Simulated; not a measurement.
# MnRh: the effect of functional

The system is MnRh.

```
Rh Mn
1.0
     2.76028    0.00000    0.00000
     0.00000    2.76028    0.00000
     0.00000    0.00000    3.53611
Rh Mn
1 1
Direct
  0.50000 0.50000 0.50000
  0.00000 0.00000 0.00000
```

The cell isn't the ideal one: volume scaled by 0.98.

Alike in all runs:

```yaml
Program: an electronic-structure code
Task: single point
Potentials_or_basis: all-electron LAPW, scalar-relativistic
Basis_error_allowed: 0.001 eV/atom
k_mesh: 10 × 10 × 8
Occupations: fermi-dirac, width 0.05 eV
Spin: collinear spin, ferromagnetic start
Starting_moments: "[0.6, 4.0] μB"
```

| functional | cutoff | pressure (GPa) | moment (μB) |
| --- | --- | --- | --- |
| LDA | 277 eV (chosen from the basis error) | ? | ? |
| PBEsol | 277 eV (chosen from the basis error) | -6.0 | 3.20 |
| r2SCAN | 278 eV (chosen from the basis error) | 7.9 | 3.94 |

Task: What does the run with functional LDA give?

Result: Pressure -14.7 GPa; moment 2.97 μB.

Wall-clock times with 2 atoms in the input: r2SCAN single point, 45 s; LDA single point, 57 s; PBEsol single point, 62 s. They ran on 2 threads of Intel Xeon Platinum 8488C (Sapphire Rapids). Each time covers all that its run computed. The hosts were shared with other jobs. The program was a development build.
